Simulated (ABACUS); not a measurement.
Input of an ABACUS 3.10.1 run:

File run_abacus.py:

```python
"""ABACUS run from a structure file: ASE reads it, the script writes STRU, KPT and INPUT."""
import re
import subprocess
from ase.io import read
from ase.units import Bohr

atoms = read("POSCAR")
atoms = atoms[(-atoms.numbers).argsort(kind="stable")]  # ABACUS lists atoms element by element
pseudo = {'In': 'In.upf', 'P': 'P.upf'}
orbital = {}
magmoms = None
kmesh = [5, 5, 3]
params = {
    'suffix': 'InP',
    'calculation': 'scf',
    'basis_type': 'pw',
    'pseudo_dir': './',
    'symmetry': 1,
    'dft_functional': 'pbe',
    'ecutwfc': 71,
    'pseudo_rcut': 7,
    'nspin': 1,
    'nbands': 22,
    'ks_solver': 'dav',
    'smearing_method': 'fd',
    'smearing_sigma': 0.00367493,
    'scf_thr': 1e-08,
    'scf_nmax': 100,
    'mixing_type': 'broyden',
    'mixing_beta': 0.7,
    'cal_force': 1,
    'cal_stress': 1,
    'kpar': 4,
}

symbols = atoms.get_chemical_symbols()
elements = list(dict.fromkeys(symbols))
lines = ["ATOMIC_SPECIES"] + [f"{e} {atoms.get_masses()[symbols.index(e)]:.4f} {pseudo[e]}" for e in elements]
if orbital:
    lines += ["", "NUMERICAL_ORBITAL"] + [orbital[e] for e in elements]
lines += ["", "LATTICE_CONSTANT", f"{1 / Bohr:.10f}", "", "LATTICE_VECTORS"]
lines += [" ".join(f"{x:.10f}" for x in v) for v in atoms.cell]
lines += ["", "ATOMIC_POSITIONS", "Direct"]
for e in elements:
    lines += ["", e, "0.0", str(symbols.count(e))]
    for i, p in enumerate(atoms.get_scaled_positions(wrap=False)):
        if symbols[i] == e:
            mag = "" if magmoms is None else " mag " + " ".join(str(x) for x in (magmoms[i] if isinstance(magmoms[i], list) else [magmoms[i]]))
            lines.append(" ".join(f"{x:.10f}" for x in p) + " 1 1 1" + mag)
open("STRU", "w").write("\n".join(lines) + "\n")
open("KPT", "w").write("K_POINTS\n0\nGamma\n%d %d %d 0 0 0\n" % tuple(kmesh))
open("INPUT", "w").write("INPUT_PARAMETERS\n" + "".join(f"{k:<20s}{v}\n" for k, v in params.items()))

done = subprocess.run(['mpirun', '-np', '4', 'abacus'])
if done.returncode:
    raise SystemExit(done.returncode)
log = open("OUT.InP/running_scf.log").read()
print("final energy (eV):", re.findall(r"FINAL_ETOT_IS (\S+)", log))
```

Contents of POSCAR:

```
InP
1.0
    4.1681106533      0.0000000000      0.0000000000
   -2.0840553266      3.6096897115      0.0000000000
    0.0000000000      0.0000000000      6.8399900700
In P
2 2
Direct
    0.3333333333      0.6666666667      0.0001962500
    0.6666666667      0.3333333333      0.5001962500
    0.3333333333      0.6666666667      0.3748047500
    0.6666666667      0.3333333333      0.8748047500
```

Potentials or basis: PseudoDojo NC SR 0.4.1 PBE standard, plane waves.

Launch:

```sh
$ OMP_NUM_THREADS=1 python run_abacus.py > log
```

**Question.** Estimate the band gap on the k mesh.

**Answer.** 0.65 eV, direct.

**Question.** Predict the largest force.

**Answer.** 0.007 eV/Å.

**Question.** Predict the pressure.

**Answer.** 1.8 GPa.

Stress tensor (GPa, compression positive):
```
1.88 0.00 0.00
0.00 1.88 0.00
0.00 0.00 1.75
```

Caveat: there are fewer bands than atomic start orbitals, so a level may be missed at k points of high symmetry; spin-orbit coupling is left out, which moves the levels of the heavy elements.

Cost: the PBE single point behind this (4 atoms in its input) took 11 s of wall time on 4 MPI ranks of Intel Xeon Platinum 8488C (Sapphire Rapids). The host was shared with other jobs.
